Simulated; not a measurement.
ScCu:

```
Cu Sc
1.0
     3.25600    0.00000    0.00000
     0.00000    3.25600    0.00000
     0.00000    0.00000    3.25600
Cu Sc
1 1
Cartesian
  0.0000 0.0000 0.0000
  1.6280 1.6280 1.6280
```

Base run:

| Item | Value |
| --- | --- |
| Program | unnamed code |
| Functional | RPBE |
| Potentials or basis | all-electron LAPW, scalar-relativistic |
| Cutoff | 230 eV (chosen from the basis error) |
| Basis error allowed | 0.001 eV/atom |
| k mesh | 8 × 8 × 8 |
| Occupations | gaussian, width 0.02 eV |
| Spin | no spin polarisation |

Its results: pressure 3.2 GPa.

Q: The run is repeated on the same cell with these changes: functional from RPBE to LDA; occupations from gaussian, width 0.02 eV to methfessel-paxton, width 0.2 eV. What comes out?

A: Pressure -7.6 GPa.

Wall times with 2 atoms in the input: RPBE single point, 7.7 s; LDA band structure, 9.7 s. They ran on one thread of Intel Xeon at 2.7 GHz. Each time covers all that its run computed. The hosts were shared with other jobs. The program was a development build.
